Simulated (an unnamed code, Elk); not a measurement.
## Along the shortest RbAu bond

```yaml
crystal:
  lattice:
    - [4.09800, 0.00000, 0.00000]
    - [0.00000, 4.09800, 0.00000]
    - [0.00000, 0.00000, 4.09800]
  atoms:
    - { symbol: Rb, position: [0.50000, 0.50000, 0.50000] }
    - { symbol: Au, position: [0.00000, 0.00000, 0.00000] }
```

Atom numbers follow the list: Rb1, Au2.

Structure: COD 1517938, as refined from experiment and not relaxed.

No spin–orbit coupling, which matters for the heavy atoms here.

The calculation used DFT, PBE, all-electron APW+lo, Dirac cores, scalar-relativistic bands in Elk 11.2.3 with local patches.

Sampling and basis: a Γ-centred 8×8×8 k mesh, Fermi–Dirac smearing of 0.0816 eV, R·Kmax = 8 on the mean sphere radius, lmax = 10, no spin polarisation; local orbitals for empty d or f shells were added to the species files; the unnamed code's LAPW agrees with Elk's plain run of this crystal within 0.15 eV in the gap (where the two part, Elk's levels and gaps are left out).

The line runs from the nucleus of Au2 to its nearest neighbour, Rb1 or a periodic image of it, 3.549 Å away.

Sphere radii: Rb 2.60, Au 2.80 bohr.

The ELF can kink where the line crosses a sphere's surface.

Problem. Where is the density lowest on the line, and how low?

Solution. 0.067 e/Å³, about 1.86 Å from Au2, where the ELF is 0.05.

The profile (rows next to the minimum left out):

```csv
x (Å),density (e/Å³),ELF
0.120,873,0.35
0.301,80.9,0.49
0.481,14.1,0.51
0.662,4.92,0.62
0.842,1.78,0.48
1.023,0.737,0.39
1.203,0.353,0.36
1.383,0.188,0.34
2.466,0.425,0.74
2.647,0.936,0.83
2.827,1.88,0.72
3.008,3.76,0.23
3.188,21.8,0.56
3.369,168,0.54
```

Wall time of the runs with 2 atoms in the input: unnamed code, 13 s. They ran on one thread of Arm Neoverse V2. The hosts were shared with other jobs. The unnamed code was a development build.
